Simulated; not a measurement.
In: the effect of functional

The system is In.

```xyz
4
Lattice="3.3638 0.0000 0.0000 -1.6819 2.9132 0.0000 0.0000 0.0000 10.7997" Properties=species:S:1:pos:R:3 pbc="T T T"
In    1.6819    0.9711    8.0998
In    0.0000    0.0000    5.3999
In    0.0000    1.9421    2.6999
In    0.0000    0.0000    0.0000
```

This isn't the form of In at room conditions, which is tetragonal.

Alike in all runs:

- Program: an electronic-structure code
- Task: band structure
- Potentials or basis: all-electron LAPW, scalar-relativistic
- Basis error allowed: 0.002 eV/atom
- k mesh: 9 × 9 × 3
- Occupations: fermi-dirac, width 0.05 eV
- Spin: no spin polarisation

**Question.** One run gave: pressure -1.3 GPa. Which functional did it use?
A. PBEsol
B. r2SCAN
C. LDA

**Answer.** A.

```tsv
functional	cutoff	pressure (GPa)
PBEsol	155 eV	-1.3
LDA	156 eV	-2.9
r2SCAN	155 eV	-0.2
```

Not every run made on this cell is shown here.

Wall time of the runs with 4 atoms in the input: LDA band structure, 18 s; PBEsol band structure, 18 s; r2SCAN band structure, 21 s. They ran on 2 threads of Arm Neoverse V1. This isn't a like-for-like benchmark. The hosts were shared, so the times are rough. The program was a development build.
